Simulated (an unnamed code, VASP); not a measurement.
This is a calculation of HfS2 for the unnamed code.

The input input.yaml:

```yaml
crystal:
  lattice:
    - [3.63966418, 0.0, 0.0]
    - [-1.81983209, 3.1520416411, 0.0]
    - [0.0, 0.0, 6.05556247]
  atoms:
    - { symbol: Hf, position: [0.0, 0.0, 0.0] }
    - { symbol: S, position: [0.3333333333, 0.6666666667, 0.23604795] }
    - { symbol: S, position: [0.6666666667, 0.3333333333, 0.76395205] }
hamiltonian:
  xc: rpbe
  pseudopotentials: { kind: paw }
kpoints:
  mp_grid: { grid: [8, 8, 5] }
scf:
  occupations: { method: gaussian, width: 0.05 }
output:
  forces: true
  stress: true
  eigenvalues: true
```

Potentials or basis: unnamed-code PAW.

Launch:

```bash
$ dft run input.yaml --threads 2 --pin off --max-ram 5632MiB --backend cpu --events-out ev --progress --plain --runs-dir out
```

Question: Set up the same calculation for VASP 6.6.1. Potentials there: VASP PAW PBE potentials, release 64 (Hf, S).

Answer: As run (the cutoff follows the program's own potentials):

The input INCAR:

```
SYSTEM = HfS2
  PREC = Accurate
  ENCUT = 500
  EDIFF = 1E-7
  ISMEAR = 0
  SIGMA = 0.05
  LREAL = .FALSE.
  LASPH = .TRUE.
  NELM = 80
  ALGO = Normal
  ISIF = 2
  LWAVE = .FALSE.
  LCHARG = .FALSE.
  GGA = RP
  NBANDS = 15
```

KPOINTS

```
Automatic mesh
0
G
  8 8 5
  0 0 0
```

File POSCAR:

```
HfS2
3.6397
    0.999990158530      0.000000000000      0.000000000000
   -0.499995079265      0.866016880814      0.000000000000
    0.000000000000      0.000000000000      1.663753185702
Hf S
1 2
Direct
    0.0000000000      0.0000000000      0.0000000000
    0.3333333333      0.6666666667      0.2360479500
    0.6666666667      0.3333333333      0.7639520500
```

Potentials or basis: VASP PAW PBE potentials, release 64 (Hf, S).

Launch:

```bash
$ cat potpaw_PBE.64/Hf/POTCAR potpaw_PBE.64/S/POTCAR > POTCAR
$ mpirun -np 1 vasp_std > vasp.out
```

Both were run:

|  | VASP | unnamed code | unnamed code less VASP |
| --- | --- | --- | --- |
| gap on the k mesh at the Fermi level (eV) | 1.26 | 1.27 | +0.012 |
| least direct gap on the mesh (eV) | 1.97 | 1.99 | +0.020 |
| pressure (GPa) | 3.1 | 4.2 | +1.09 |
| largest component of the traceless stress (GPa) | 0.76 | 0.47 | -0.289 |
| rms of the force components (eV/Å) | 0.100 | 0.153 | +0.0536 |

Atom by atom the forces differ by 0.054 eV/Å (rms over components). With one functional, cell and mesh, what is left measures potentials, basis and numerics. The two sets of potentials don't hold the same shells in valence.

Caveats: spin-orbit coupling is left out, which moves the levels of the heavy elements; this functional lacks dispersion, which binds the layers, so the pressure and a relaxed spacing across them are unreliable; the PAW data sets were made with another functional, which shifts forces and pressure a little (VASP); an odd mesh through Γ misses points on the zone boundary, where band edges often lie (VASP); odd divisions of the mesh miss points on the zone boundary, where band edges often lie, so the gap on the mesh can be too wide (unnamed code); the PAW data sets come from PBE, with cores solved anew for the run's functional, which leaves a small shift of forces and pressure (unnamed code).

Run times:

|  | unnamed code | VASP |
| --- | --- | --- |
| wall time | 2.9 s | not given |
| run on | 2 threads | 1 core |
| processor | Intel Xeon at 2.7 GHz | Intel Xeon Platinum 8259CL (Skylake/Cascade Lake) |
| launch command | `dft run input.yaml --threads 2 --pin off --max-ram 5632MiB --backend cpu --events-out ev --progress --plain --runs-dir out` | `mpirun -np 1 vasp_std > vasp.out` |

Each time is that of a single run on a shared host, so it is rough. A time includes anything else that the run computed. The unnamed code was a development build.
